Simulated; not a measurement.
CrSBr:

```
CELL_PARAMETERS angstrom
3.54046 0.00000 0.00000
0.00000 4.75547 0.00000
0.00000 0.00000 8.39404
ATOMIC_POSITIONS crystal
Br 0.50000 0.50000 0.33404
Br 0.00000 0.00000 0.66596
Cr 0.00000 0.50000 0.12126
Cr 0.50000 0.00000 0.87874
S 0.00000 0.00000 0.07050
S 0.50000 0.50000 0.92950
```

The cell is a database's computed one.

Base run:

```yaml
Program: an electronic-structure code
Functional: PBE
Potentials_or_basis: built-in PAW
Cutoff: "420 eV (not typed: the program's choice for these potentials)"
k_mesh: 6 × 5 × 3
Occupations: fermi-dirac, width 0.05 eV
Spin: collinear spin, ferromagnetic start
Starting_moments: "[0.0, 0.0, 3.0, 3.0, 0.0, 0.0] μB"
Hubbard_terms: Cr d U = 8 eV
```

Its results: band gap on the k mesh none (metal or under the smearing width); pressure 7.2 GPa; net moment 6.00 μB per cell; site moments Br -0.18; Cr +3.30; S -0.43 μB; largest force 0.705 eV/Å.

Task: The run is repeated on the same cell with these changes: hubbard terms from Cr d U = 8 eV to Cr d U = 5 eV. What comes out?

Result: Band gap on the k mesh 0.45 eV, indirect (least direct gap 0.56 eV); pressure 4.2 GPa; net moment 6.00 μB per cell; site moments Br -0.10; Cr +3.06; S -0.28 μB; largest force 0.367 eV/Å.

Caveats: the magnetic or orbital state may not be the lowest; only a ferromagnetic start was run, and an antiferromagnetic order may lie lower in energy; odd divisions of the mesh miss points on the zone boundary, where band edges often lie, so the gap on the mesh can be too wide (some runs).

A k mesh can miss the band edges.

Run times: of two timed runs behind this (PBE+U single point; inputs of 6 atoms), the shorter needed 17 s of wall time and the longer 75 s, on 2 threads of Intel Xeon Platinum 8259CL (Skylake/Cascade Lake). Launch command: `dft run input.yaml --threads 2 --pin off --max-ram 5632MiB --backend cpu --events-out ev --progress --plain --runs-dir out`. The hosts were shared, and the program was a development build.
